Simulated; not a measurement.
HfO2 with fluorine replacing O — gradients around a point defect

Defect: fluorine replacing O, cell charge +1, 48 atoms; a supercell of HfO2 (baddeleyite type, P2_1/c) built from a structure deposited in the COD, with the ions relaxed around the defect (PBE).

```
Hf F O
1.0
    -5.97666    5.18570    5.21387
     4.25934   -5.18570    5.21387
     5.97666    5.18570   -5.21387
Hf F O
16 1 31
Direct
  0.12820 0.24834 0.16299
  0.62599 0.74525 0.15826
  0.62382 0.22905 0.66108
  0.12133 0.74227 0.65917
  0.40896 0.51130 0.63495
  0.91646 0.00650 0.63179
  0.91691 0.50931 0.13369
  0.41717 0.00904 0.13345
  0.88647 0.77149 0.85323
  0.37357 0.25553 0.83769
  0.37392 0.75582 0.33799
  0.87550 0.25861 0.34182
  0.58116 0.49256 0.35582
  0.08487 0.99401 0.37029
  0.08251 0.49194 0.86670
  0.58533 0.99231 0.87158
  0.61285 0.44972 0.59040
  0.11817 0.96236 0.60150
  0.11983 0.46578 0.10336
  0.61974 0.96455 0.10226
  0.13847 0.28903 0.40739
  0.63892 0.78687 0.40283
  0.63868 0.28270 0.90712
  0.13955 0.78794 0.90794
  0.38497 0.53723 0.40013
  0.88118 0.03754 0.39800
  0.87116 0.53243 0.88796
  0.38014 0.03509 0.89630
  0.85640 0.71110 0.59580
  0.36405 0.21585 0.59437
  0.36092 0.71381 0.09335
  0.86233 0.21270 0.09431
  0.34177 0.20942 0.20717
  0.83944 0.70721 0.20494
  0.84072 0.20401 0.70950
  0.33684 0.70517 0.70916
  0.50042 0.54352 0.88258
  0.00552 0.04852 0.88683
  0.99982 0.54521 0.38358
  0.49965 0.04445 0.38462
  0.65854 0.78387 0.78887
  0.16065 0.29440 0.79182
  0.16109 0.79485 0.29387
  0.66098 0.29513 0.29417
  0.49972 0.45639 0.11288
  0.00569 0.96235 0.12173
  0.99785 0.45613 0.61685
  0.50175 0.95135 0.61789
```

Atom numbers follow the list; atoms alike are taken as one site, whose name carries the number of the first.

The defect sits at fractional position (0.6129, 0.4497, 0.5904).

Computed with an electronic-structure code: DFT, PBE, plane waves and PAW (field gradients read without the response of the frozen cores, which leaves them typically 4 to 6 % off), scalar-relativistic, 420 eV cutoff, Γ-centred 3×4×3 k-points, Fermi–Dirac smearing 0.01 eV, cell charge +1.

Conventions: |V_zz| ≥ |V_yy| ≥ |V_xx|, η = (V_xx − V_yy)/V_zz, C_Q = eQV_zz/h.

Moments used: Q(177Hf) = 3365 mb; Q(17O) = -25.58 mb. A dash for C_Q marks nuclei without such a moment.

Q: List the sites by distance from the defect with their parameters.

A: The run is not spin-polarised.

```tsv
site	atoms alike	distance (Å)	to the next image (Å)	V_zz (10²¹ V/m²)	η	C_Q (MHz)
F	1	0.00	8.50	-2.75	0.88	–
Hf3	1	2.22	6.38	16.32	0.78	1328
Hf13	1	2.30	7.26	19.51	0.50	1587
Hf5	1	2.31	7.22	24.1	0.67	1958
Hf9	1	2.44	6.12	14.65	0.79	1192
O27	1	2.53	6.77	0.77	0.63	-0.477
Hf2	1	4.99	5.53	13.14	0.12	1069
O32	1	5.46	5.76	-1.16	0.89	0.716
```

The nearest sites are listed, then the nearest (where missing) and the farthest of each element: 8 of 48 sites, with |V_zz| up to 13.45 on the others.

In the pure host the sites of Hf and O aren't cubic and carry a gradient already, which isn't given here, so their values aren't the defect's effect alone.

The impurity has 4 Hf at 2.22–2.44 Å.

The defect repeats with the cell of 48 atoms, so it feels its images. Hf2 and O32 lie about as near to a second image as to the first, so V_zz and η there (zeros too) aren't those beside a lone defect. A uniform background compensates the cell's charge. Without spin–orbit coupling the gradients at and beside Hf can be off by some per cent, at some sites by more. The cell keeps the host's lattice, and with the defect in it the PBE pressure is 7 GPa (in a charged cell this depends on the convention for the mean potential). Where η is near 1 the sign of V_zz means little.

The run behind this (48 atoms in its input) took 15 min of wall time on 4 threads of Intel Xeon Platinum 8259CL (Skylake/Cascade Lake), with a peak memory of 6.7 GiB. The command was `dft run input.yaml --threads 4 --pin off --max-ram 8192MiB --backend cpu --events-out ev --progress --plain --runs-dir out`. The machine was shared, and the program was a development build.
